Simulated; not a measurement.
**Computed properties of TiZn₃**

```xyz
4
Lattice="3.9322 0.0000 0.0000 0.0000 3.9322 0.0000 0.0000 0.0000 3.9322" Properties=species:S:1:pos:R:3 pbc="T T T"
Ti    0.0000    0.0000    0.0000
Zn    0.0000    1.9661    1.9661
Zn    1.9661    0.0000    1.9661
Zn    1.9661    1.9661    0.0000
```

Atom numbers follow the list: Ti1, Zn2, Zn3, Zn4.

Conventional cell: a = 3.932 Å, b = 3.932 Å, c = 3.932 Å, α = 90.00°, β = 90.00°, γ = 90.00°. Ti (atom 1) is surrounded by 12 Zn at 2.78 Å. Zn (atom 2) is surrounded by 4 Ti at 2.78 Å and 8 Zn at 2.78 Å.

The cell is COD entry 1527931, as deposited and not checked against the literature; nothing was relaxed.

Levels of theory: DFT, PBE, all-electron LAPW, scalar-relativistic; DFT, PBE, PAW with the program's default frozen-core files, scalar-relativistic.

For LAPW: a Γ-centred 9×9×9 k mesh, Fermi–Dirac smearing of 0.05 eV, basis error target 1 meV/atom, no spin polarisation. PAW takes a cutoff of 420 eV at this cell. The runs share mesh, smearing and spin set-up. Values come from LAPW unless marked.

```json
{
 "Pressure at this cell": "-7.8 kbar",
 "Band gap": "none: bands cross the Fermi level, a metal",
 "Density of states at the Fermi level (0.2 eV bin)": "3.37 states/eV per cell",
 "Löwdin charges (with 1.64 e of the cell spilling out of the atomic basis, so their sizes and signs hang on that basis)": "Ti1 -0.50, Zn2 0.71 e",
 "Bader charges (from the PAW run)": "Ti1 +1.14, Zn2 -0.38 e",
 "Volume per atom": "15.20 Å³"
}
```

Of two timed runs behind this (inputs of 4 atoms), the shorter took 21 s of wall time and the longer 34 s, on one thread of Intel Xeon Platinum 8488C (Sapphire Rapids). Launch command: `dft run input.yaml --threads 1 --pin off --max-ram 4096MiB --backend cpu --events-out ev --progress --plain --runs-dir out`. The hosts were shared, so the times are rough. The program was a development build.
